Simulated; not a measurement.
# TiAu (P-6m2): a series of runs

The runs below take TiAu through single point, equation of state, phonons, with r2SCAN, PBE.

Program: an electronic-structure code. These are calculated values, not measurements. Logs are shortened: lines on timing, memory, paths and dates and some standing lists are left out, and cuts for length are marked.

## Step 1: The crystal as given

It takes space group P-6m2 (No. 187, hexagonal). Conventional cell: a = 2.986 Å, b = 2.986 Å, c = 4.554 Å, α = 90.00°, β = 90.00°, γ = 120.00°. Around Au (site symmetry -6m2) lie 6 Ti at 2.86 Å and 6 Au at 2.99 Å. Ti (site symmetry -6m2) has 6 Au at 2.86 Å and 6 Ti at 2.99 Å as nearest neighbours.

Measurements of this composition are mostly on another form, of space group No. 51.

## Step 2: Single point, r2SCAN, 16.53 Å³/atom (volume scaled by 0.94)

Input file input.yaml:

```yaml
crystal:
  lattice:
    - [2.9255103325, 0.0, 0.0]
    - [-1.4627551662, 2.533566267, 0.0]
    - [0.0, 0.0, 4.4610527716]
  atoms:
    - { symbol: Au, position: [0.3333333333, 0.6666666667, 0.5] }
    - { symbol: Ti, position: [0.0, 0.0, 0.0] }
hamiltonian:
  xc: r2scan
  pseudopotentials: { kind: paw }
kpoints:
  mp_grid: { grid: [10, 10, 6] }
scf:
  occupations: { method: fermi_dirac, width: 0.05 }
output:
  forces: true
  stress: true
  eigenvalues: true
```

Potentials or basis: built-in PAW.

On the command line:

```
> dft run input.yaml --threads 2 --pin off --max-ram 5632MiB --backend cpu --events-out ev --progress --plain --runs-dir out
```

Log:

```text
Warning: RAYON_NUM_THREADS=2 ignored (pool sized by the plan → 2); use --threads N
Engine: dft, x86_64-unknown-linux-gnu
Pseudopotentials: kind: paw
Pseudopotential: Au, paw, valence charge 19, recommended cutoff 500 eV (meta_gga), Au.paw
Pseudopotential: Ti, paw, valence charge 12, recommended cutoff 500 eV (meta_gga), Ti.paw
Functional definition: r2SCAN
  parameter k0 = 0.174
  parameter k1 = 0.065
  parameter a1 = 4.9479
  exchange = r2scan_x(k0 = k0, k1 = k1, a1 = a1)
  correlation = r2scan_c
Crystal: 2 atoms, lattice volume = 33.065 Å³
Basis set: ecut = 500 eV, 869 PW (Γ), exchange–correlation on 96×96×144 points (64 copies of the dense FFT grid, shifted against one another)
Bands: 20, of which v1, the nominal top of the filled ones, is band 16 counted from 1 (15 counted from 0)
Symmetry: 12 space group operations
Space group: P-6m2 (ITA 187), of the structure as read, at distance tolerance 3.2e-5 Å
k-points: 56 of 600 (time reversal used)
Non-local potential: Au, projectors of the file, l = 0: 3, l = 1: 2, l = 2: 2, l = 3: 1
Non-local potential: Ti, projectors of the file, l = 0: 3, l = 1: 2, l = 2: 3, l = 3: 1
PAW form: soft (Blöchl's): semilocal exchange-correlation on the pseudo side does not see the compensation charge
PAW frozen core: Au, regenerated for the run's functional (the file was generated under x = pbe(κ = 0.804, μ = 0.2195149727645171), c = pbe(β = 0.06672455060314922))
PAW frozen core: Ti, regenerated for the run's functional (the file was generated under x = pbe(κ = 0.804, μ = 0.2195149727645171), c = pbe(β = 0.06672455060314922))
PAW one-centre angular grid: Au, 590 points (default); XC on 160 Gauss nodes
PAW one-centre angular grid: Ti, 590 points (default); XC on 160 Gauss nodes
Initial density: superposition of atomic densities (neutral atoms: chi_scale 0, normalization atom), corrected by the library's trained network
Initial wavefunctions: pseudopotential atomic-orbital guess
Functional: x = r2scan, c = r2scan; τ floored in thin density (d = 2e-4 eV/Å³)
SCF iter   1: F=—  HF=-15668.170698 eV  |F-HF|=—  |Δ(HF+E_count)|=         —  Δρ=2.61e-2  dr2=4.31e-1  dr2_τ=3.32e-2  ethr=1.77e-3  ⟨swp⟩=4.2  Hψ=4322  notcnv=0
preconditioner: auto → none  [metal: Δε(μ)=0.035 eV  Ē_g=7.032 eV  σ=0.050 eV  W_gap=0.17  n_scr=8 (ndim 8)  ℏωp=25.0 eV  f_vac=0.000  D(μ)=2.74/eV (n_scr^D=34)  sad-step TF]
SCF iter   2: F=—  HF=-15668.146263 eV  |F-HF|=—  |Δ(HF+E_count)|=   2.44e-2  Δρ=6.65e-3  dr2=1.46e-2  dr2_τ=9.47e-3  ethr=1.39e-3  ⟨swp⟩=2.0  Hψ=1792  notcnv=0
SCF iter   3: F=—  HF=-15668.151520 eV  |F-HF|=—  |Δ(HF+E_count)|=   5.26e-3  Δρ=5.20e-3  dr2=1.01e-2  dr2_τ=1.18e-3  ethr=4.70e-5  ⟨swp⟩=2.0  Hψ=1792  notcnv=0
SCF iter   4: F=—  HF=-15668.151685 eV  |F-HF|=—  |Δ(HF+E_count)|=   1.65e-4  Δρ=1.53e-3  dr2=3.03e-4  dr2_τ=3.40e-5  ethr=3.25e-5  ⟨swp⟩=2.3  Hψ=1863  notcnv=0
SCF iter   5: F=—  HF=-15668.152057 eV  |F-HF|=—  |Δ(HF+E_count)|=   3.72e-4  Δρ=5.26e-4  dr2=8.10e-5  dr2_τ=5.85e-6  ethr=9.78e-7  ⟨swp⟩=2.0  Hψ=2218  notcnv=0
SCF iter   6: F=—  HF=-15668.152060 eV  |F-HF|=—  |Δ(HF+E_count)|=   2.95e-6  Δρ=1.14e-4  dr2=1.62e-6  dr2_τ=1.50e-7  ethr=2.61e-7  ⟨swp⟩=2.4  Hψ=1773  notcnv=0
SCF iter   7: F=—  HF=-15668.152061 eV  |F-HF|=—  |Δ(HF+E_count)|=   1.10e-6  Δρ=2.71e-5  dr2=3.54e-7  dr2_τ=1.57e-8  ethr=5.22e-9  ⟨swp⟩=2.0  Hψ=1996  notcnv=0
SCF iter   8: F=-15668.152061 eV  HF=-15668.152061 eV  |F-HF|=1.12e-8  |Δ(HF+E_count)|=   7.80e-9  Δρ=6.73e-6  dr2=2.01e-8  dr2_τ=1.30e-9  ethr=3.23e-10  ⟨swp⟩=5.3  Hψ=4284  notcnv=0
SCF 1 converged in 8 iterations: F = -15668.152061 eV  dr2 = 2.01e-8
SCF converged after 8 iterations
Free energy (F): -15668.152061 eV
Harris-Foulkes:  -15668.152061 eV  (|F-HF|=1.12e-8)
Internal energy: -15668.128775 eV  (E = F + TS)
E sigma→0 (E₀):  -15668.140418 eV
Entropy (-TS):   -0.023286 eV (-11.643 meV/atom)
Fermi energy:    18.039145 eV
--- Per-component energies (eV) ---
  E_band       = -404.489336
  E_kinetic    = 879.008407
  E_local      = -2646.784851  (includes V_loc(G=0)·N_el)
  E_nonlocal   = 80.650379
  E_hartree    = 1124.051391
  E_xc         = -312.639628
  E_vxc        = -442.605810  (∫ρ·V_xc dr)
  E_paw        = -10786.469726  (= ΣΔE_a)
  E_vpaw       = -553.499096  (= ΣTr[D̂ρ^β])
  E_aug_tail   = 0.000853  (compensation charges beyond the density's cutoff)
  E_vtau       = 30.640417  (kinetic-family band-sum trace: ∫τ·v_τ [+ j·A + Jᵃ·Aᵃ] dr)
  E_ewald      = -4005.515820
  E_core_change = -0.429781  (= ΣΔE_core)
  E_smearing   = -0.023286  (= −TS)
  E_closure    = -0.000000  (closes the sum)
  Σ components = -15668.152061   (vs F -15668.152061, Δ=0.00e0)
--- Forces (eV/Å), atoms counted from 1 ---
  atom   1  Au     0.00000000     0.00000000    -0.00000000
  atom   2  Ti     0.00000000     0.00000000    -0.00000000
  max |Σ_I F_I| component: 2.13e-16 eV/Å
--- Stress (GPa, compression-positive) ---
        5.117317      -0.000000      -0.000000
       -0.000000       5.117317      -0.000000
       -0.000000      -0.000000       5.704798
  P = ⅓ Tr σ = 5.3131 GPa (53.131 kbar)
--- Band table (eV; the first three rows and the last of 56) ---
  k-point 0: bands = ["-90.4170", "-41.3220", "-41.3170", "-41.1368", "-41.1368", "-16.6373", "-16.1981", "-16.1981", "8.5701", "11.2146", "12.7488", "12.7488", "13.8630", "13.8630", "17.0646", "18.0436", "18.9858", "18.9858", "20.5305", "20.5305"]
  k-point 1: bands = ["-90.4170", "-41.3840", "-41.2545", "-41.1368", "-41.1368", "-16.6420", "-16.1982", "-16.1982", "8.7716", "11.3343", "12.7311", "12.7311", "13.8550", "13.8550", "16.0954", "18.0813", "19.0487", "19.0487", "20.5417", "20.5417"]
  k-point 2: bands = ["-90.4170", "-41.4308", "-41.2067", "-41.1368", "-41.1368", "-16.6515", "-16.1984", "-16.1984", "9.2230", "11.7685", "12.6995", "12.6995", "13.8331", "13.8331", "14.3356", "18.0102", "19.2047", "19.2047", "20.5322", "20.5322"]
  k-point 55: bands = ["-90.4092", "-41.3002", "-41.2581", "-41.2308", "-41.2294", "-16.5875", "-16.5574", "-16.4924", "11.8550", "12.3249", "12.4209", "12.7160", "12.9442", "17.2118", "17.3070", "17.9129", "18.3729", "20.4852", "21.9570", "24.0242"]
```

It took 7.4 s on 2 threads of Intel Xeon at 2.50GHz (Skylake/Cascade Lake), shared host; peak memory 0.47 GiB.

Results:

* Free energy: -15668.1521 eV
* Pressure: 5.3 GPa
* Band gap on the k mesh: none (metal or under the smearing width)

Caveat: the PAW data sets come from PBE, with cores solved anew for the run's functional, which leaves a small shift of forces and pressure.

## Step 3: Single point, r2SCAN, 16.88 Å³/atom (volume scaled by 0.96)

input.yaml, as its differences from that of step 2:

```diff
@@ -2,5 +2,5 @@
   lattice:
-    - [2.9255103325, 0.0, 0.0]
-    - [-1.4627551662, 2.533566267, 0.0]
-    - [0.0, 0.0, 4.4610527716]
+    - [2.9461131967, 0.0, 0.0]
+    - [-1.4730565984, 2.5514088708, 0.0]
+    - [0.0, 0.0, 4.4924696713]
   atoms:
```

Potentials or basis: built-in PAW.

On the command line:

```
> dft run input.yaml --threads 2 --pin off --max-ram 5632MiB --backend cpu --events-out ev --progress --plain --runs-dir out
```

It took 7 s on 2 threads of Intel Xeon at 2.50GHz (Skylake/Cascade Lake), shared host; peak memory 0.48 GiB.

The run converged. Its results:

```
Free energy            : -15668.1680 eV
Pressure               : 2.0 GPa
Band gap on the k mesh : none (metal or under the smearing width)
```

Caveat: the PAW data sets come from PBE, with cores solved anew for the run's functional, which leaves a small shift of forces and pressure.

## Step 4: Single point, r2SCAN, 17.24 Å³/atom (volume scaled by 0.98)

input.yaml, as its differences from that of step 3:

```diff
@@ -2,5 +2,5 @@
   lattice:
-    - [2.9461131967, 0.0, 0.0]
-    - [-1.4730565984, 2.5514088708, 0.0]
-    - [0.0, 0.0, 4.4924696713]
+    - [2.9664318609, 0.0, 0.0]
+    - [-1.4832159304, 2.5690053501, 0.0]
+    - [0.0, 0.0, 4.5234531999]
   atoms:
@@ -19 +19,5 @@
   eigenvalues: true
+  write_density: true
+  write_potential: true
+  elf: true
+  volumetric_format: npy
```

On the command line:

```
> dft run input.yaml --threads 2 --pin off --max-ram 5632MiB --backend cpu --events-out ev --progress --plain --runs-dir out
```

Run time: 9.8 s. Hardware: 2 threads of Intel Xeon at 2.50GHz (Skylake/Cascade Lake), shared host; peak memory 0.47 GiB.

The run converged. Its results:

```yaml
Free_energy: -15668.1702 eV
Pressure: -0.9 GPa
Band_gap_on_the_k_mesh: none (metal or under the smearing width)
```

Caveat: the PAW data sets come from PBE, with cores solved anew for the run's functional, which leaves a small shift of forces and pressure.

## Step 5: Single point, r2SCAN, 17.59 Å³/atom

Input file input.yaml:

```yaml
crystal:
  lattice:
    - [2.9864759274, 0.0, 0.0]
    - [-1.4932379637, 2.5863640209, 0.0]
    - [0.0, 0.0, 4.554018]
  atoms:
    - { symbol: Au, position: [0.3333333333, 0.6666666667, 0.5] }
    - { symbol: Ti, position: [0.0, 0.0, 0.0] }
hamiltonian:
  xc: r2scan
  pseudopotentials: { kind: paw }
kpoints:
  mp_grid: { grid: [10, 10, 6] }
scf:
  occupations: { method: fermi_dirac, width: 0.05 }
output:
  forces: true
  stress: true
  eigenvalues: true
```

On the command line:

```
> dft run input.yaml --threads 2 --pin off --max-ram 5632MiB --backend cpu --events-out ev --progress --plain --runs-dir out
```

Run time: 7.3 s. Hardware: 2 threads of Intel Xeon at 2.50GHz (Skylake/Cascade Lake), shared host; peak memory 0.48 GiB.

The run converged. Its results:

- Free energy: -15668.1604 eV
- Pressure: -3.5 GPa
- Band gap on the k mesh: none (metal or under the smearing width)

Caveat: the PAW data sets come from PBE, with cores solved anew for the run's functional, which leaves a small shift of forces and pressure.

## Step 6: Single point, r2SCAN, 17.94 Å³/atom (volume scaled by 1.02)

input.yaml, as its differences from that of step 5:

```diff
@@ -2,5 +2,5 @@
   lattice:
-    - [2.9864759274, 0.0, 0.0]
-    - [-1.4932379637, 2.5863640209, 0.0]
-    - [0.0, 0.0, 4.554018]
+    - [3.0062544901, 0.0, 0.0]
+    - [-1.503127245, 2.6034927586, 0.0]
+    - [0.0, 0.0, 4.5841779385]
   atoms:
```

Potentials or basis: built-in PAW.

On the command line:

```
> dft run input.yaml --threads 2 --pin off --max-ram 5632MiB --backend cpu --events-out ev --progress --plain --runs-dir out
```

Wall time 7.8 s (2 threads of Intel Xeon at 2.50GHz (Skylake/Cascade Lake), shared host); peak memory 0.47 GiB.

It converged, with:

```
Free energy            : -15668.1397 eV
Pressure               : -5.8 GPa
Band gap on the k mesh : none (metal or under the smearing width)
```

Caveat: the PAW data sets come from PBE, with cores solved anew for the run's functional, which leaves a small shift of forces and pressure.

## Step 7: Single point, r2SCAN, 18.29 Å³/atom (volume scaled by 1.04)

input.yaml, as its differences from that of step 6:

```diff
@@ -2,5 +2,5 @@
   lattice:
-    - [3.0062544901, 0.0, 0.0]
-    - [-1.503127245, 2.6034927586, 0.0]
-    - [0.0, 0.0, 4.5841779385]
+    - [3.0257761701, 0.0, 0.0]
+    - [-1.5128880851, 2.6203990295, 0.0]
+    - [0.0, 0.0, 4.6139461619]
   atoms:
```

On the command line:

```
> dft run input.yaml --threads 2 --pin off --max-ram 5632MiB --backend cpu --events-out ev --progress --plain --runs-dir out
```

It took 7.7 s on 2 threads of Intel Xeon at 2.50GHz (Skylake/Cascade Lake), shared host; peak memory 0.47 GiB.

Results (log left out):

* Free energy: -15668.1095 eV
* Pressure: -7.9 GPa
* Band gap on the k mesh: none (metal or under the smearing width)

Caveat: the PAW data sets come from PBE, with cores solved anew for the run's functional, which leaves a small shift of forces and pressure.

## Step 8: Single point, r2SCAN, 18.64 Å³/atom (volume scaled by 1.06)

input.yaml, as its differences from that of step 7:

```diff
@@ -2,5 +2,5 @@
   lattice:
-    - [3.0257761701, 0.0, 0.0]
-    - [-1.5128880851, 2.6203990295, 0.0]
-    - [0.0, 0.0, 4.6139461619]
+    - [3.0450491494, 0.0, 0.0]
+    - [-1.5225245747, 2.6370899192, 0.0]
+    - [0.0, 0.0, 4.6433351463]
   atoms:
```

On the command line:

```
> dft run input.yaml --threads 2 --pin off --max-ram 5632MiB --backend cpu --events-out ev --progress --plain --runs-dir out
```

Wall time 8 s (2 threads of Intel Xeon at 2.50GHz (Skylake/Cascade Lake), shared host); peak memory 0.48 GiB.

It converged, with:

- Free energy: -15668.0709 eV
- Pressure: -9.7 GPa
- Band gap on the k mesh: none (metal or under the smearing width)

Caveat: the PAW data sets come from PBE, with cores solved anew for the run's functional, which leaves a small shift of forces and pressure.

## Step 9: Equation of state, r2SCAN

Potentials or basis: built-in PAW.

This step only gathers the single runs of the series.

Results:

* Equilibrium volume: 17.12 Å³/atom
* Bulk modulus at fixed shape and positions: 140 GPa
* Pressure derivative of the bulk modulus: 4.8

Energy against volume, from the lowest point:
| volume (Å³/atom) | energy (meV/atom) |
| --- | --- |
| 16.533 | 9.08 |
| 16.884 | 1.12 |
| 17.236 | 0.00 |
| 17.588 | 4.92 |
| 17.940 | 15.25 |
| 18.291 | 30.34 |
| 18.643 | 49.67 |

Caveat: the cell was scaled at fixed shape and fractional positions, which overstates the stiffness of a crystal with free parameters, most of all of layers and chains; the PAW data sets were made with another functional, which shifts forces and pressure a little.

## Step 10: Phonons, PBE

Input file input.yaml:

```yaml
crystal:
  lattice:
    - [2.9864759274, 0.0, 0.0]
    - [-1.4932379637, 2.5863640209, 0.0]
    - [0.0, 0.0, 4.554018]
  atoms:
    - { symbol: Au, position: [0.3333333333, 0.6666666667, 0.5] }
    - { symbol: Ti, position: [0.0, 0.0, 0.0] }
hamiltonian:
  xc: pbe
  pseudopotentials: { kind: paw }
kpoints:
  mp_grid: { grid: [10, 10, 6] }
scf:
  occupations: { method: fermi_dirac, width: 0.05 }
phonons:
  method: dfpt
  qmesh: [2, 2, 2]
  temperatures: { t_max: 1000, t_step: 100 }
  qpath:
    path:
      - [[0.0, 0.0, 0.0], [0.5, 0.0, 0.0], [0.3333333333, 0.3333333333, 0.0], [0.0, 0.0, 0.0], [0.0, 0.0, 0.5], [0.5, 0.0, 0.5], [0.3333333333, 0.3333333333, 0.5], [0.0, 0.0, 0.5]]
      - [[0.5, 0.0, 0.5], [0.5, 0.0, 0.0]]
      - [[0.3333333333, 0.3333333333, 0.0], [0.3333333333, 0.3333333333, 0.5]]
    npoints: 8
```

Potentials or basis: built-in PAW.

On the command line:

```
> dft run input.yaml --threads 2 --pin off --max-ram 5632MiB --backend cpu --events-out ev --progress --plain --runs-dir out
```

Log:

```text
Warning: RAYON_NUM_THREADS=2 ignored (pool sized by the plan → 2); use --threads N
[... 2 set-up lines as earlier in the session ...]
Pseudopotential: Au, paw, valence charge 19, recommended cutoff 420 eV (normal), Au.paw
Pseudopotential: Ti, paw, valence charge 12, recommended cutoff 420 eV (normal), Ti.paw
Functional definition: PBE
  parameter kappa = 0.804
  parameter beta = 0.06672455060314922
  exchange = pbe_x(kappa = kappa, mu = beta*pi^2/3)
  correlation = pbe_c(beta = beta)
[... 61 lines left out ...]
--- Phonons (Γ-DFPT): 4 representative perturbations + reference (Σ response iterations 12) ---
  ASR residual: 6.669e-4 → 0.000e0 eV/Å²; symmetrization residual: 1.582e-5 eV/Å²
  ASR residual per site (eV/Å²): 2.15e-4 6.67e-4
  Γ frequencies (cm⁻¹): 0.00 0.00 0.00 125.18 125.18 200.08
--- Phonons (arbitrary-q DFPT): 4 irreducible q on the 2×2×2 mesh ---
  q = [0.0000, 0.0000, 0.0000] (star 1, of the zone-centre solve; hermiticity 5.58e-6, symmetrization 3.25e-12): -0.00 0.00 0.00 125.18 125.18 200.08
  q = [0.0000, 0.0000, -0.5000] (star 1, 4 solved perturbations in 360 linear systems a pass and spin channel, the states on 124 of 600 k-point pairs; hermiticity 1.84e-8, symmetrization 9.70e-9): 45.06 45.06 90.42 96.66 96.66 214.52
  q = [0.0000, -0.5000, 0.0000] (star 3, 6 solved perturbations on 124 of 600 k-point pairs; hermiticity 5.96e-4, symmetrization 9.03e-6): -53.86 56.09 59.69 125.68 156.17 186.76
  q = [0.0000, -0.5000, -0.5000] (star 3, 6 solved perturbations on 124 of 600 k-point pairs; hermiticity 3.85e-4, symmetrization 2.92e-4): -132.94 59.80 67.38 75.84 139.48 168.93
  sum rule: each row above includes the acoustic sum rule's correction from the zone centre's row sums; it moved no ω² by more than (1.95 cm⁻¹)²
  mesh force constants: q→R imaginary residual 3.63e-17; ASR residual 6.669e-4 → 0.000e0 eV/Å²; symmetrization residual 1.776e-15 eV/Å²
  interpolated dispersion: 75 rows × 6 modes
  density of states and harmonic sums: on the 24×24×14 q-mesh, interpolated from the force constants of a 2×2×2 supercell (no non-analytic term)
  largest difference from the sums on the solved wave vectors: F 1.19e-1 eV, S 1.56e-4 and C_V 3.99e-5 eV/K
  zero-point energy: 0.033671 eV/cell   skipped modes (ω ≤ 0): 318, of them read as no rigid motion or as one in doubt: 315 (6.962e-1 modes/cell left out, lowest -132.94 cm⁻¹)   left out of the sums: 1.16e-1 of the cell's modes: C_V's classical limit lies that fraction below 3 k_B per atom; for a crystal, a wire or a layer, F and S can be off by more, and a phonons.interpolated_qmesh denser along its periods is the remedy for the sampling
```

phbands.tsv:

```text
# q_distance	omega_0_inv_cm	omega_1_inv_cm	omega_2_inv_cm	omega_3_inv_cm	omega_4_inv_cm	omega_5_inv_cm	omega_0_thz	omega_1_thz	omega_2_thz	omega_3_thz	omega_4_thz	omega_5_thz
# format = dft-phbands/1
[... 76 lines left out ...]
8.447968	-12.114162	47.894474	70.675306	77.107317	107.981463	166.144334	-0.363173	1.435840	2.118792	2.311619	3.237203	4.980882
8.534199	-36.832289	34.894286	55.674073	73.681971	105.255940	162.604960	-1.104204	1.046104	1.669067	2.208930	3.155494	4.874774
8.620430	-47.242943	20.943099	41.676449	71.768986	103.683828	160.496464	-1.416308	0.627858	1.249429	2.151580	3.108363	4.811563
8.706662	-50.490291	12.449761	35.234919	71.155446	103.174898	159.802403	-1.513661	0.373234	1.056316	2.133187	3.093106	4.790756
```

Run time: 2.1 min. Hardware: 2 threads of Intel Xeon at 2.50GHz (Skylake/Cascade Lake), shared host; peak memory 0.6 GiB.

Results:

```yaml
Free_energy: -15649.3168 eV
Band_gap_on_the_k_mesh: none (metal or under the smearing width)
Highest_phonon_frequency: 215 cm⁻¹
Most_unstable_mode: 133i cm⁻¹
```

Phonon frequencies in cm⁻¹ (negative: imaginary):
```csv
q point,frequencies
"(0.000, 0.000, 0.000)",0 0 0 125 125 200
"(0.000, 0.000, -0.500)",45 45 90 97 97 215
"(0.000, -0.500, 0.000)",-54 56 60 126 156 187
"(0.000, -0.500, -0.500)",-133 60 67 76 139 169
```

Caveat: some modes are imaginary; the q mesh is small, so phonon branches between its points and thermal values are rough.
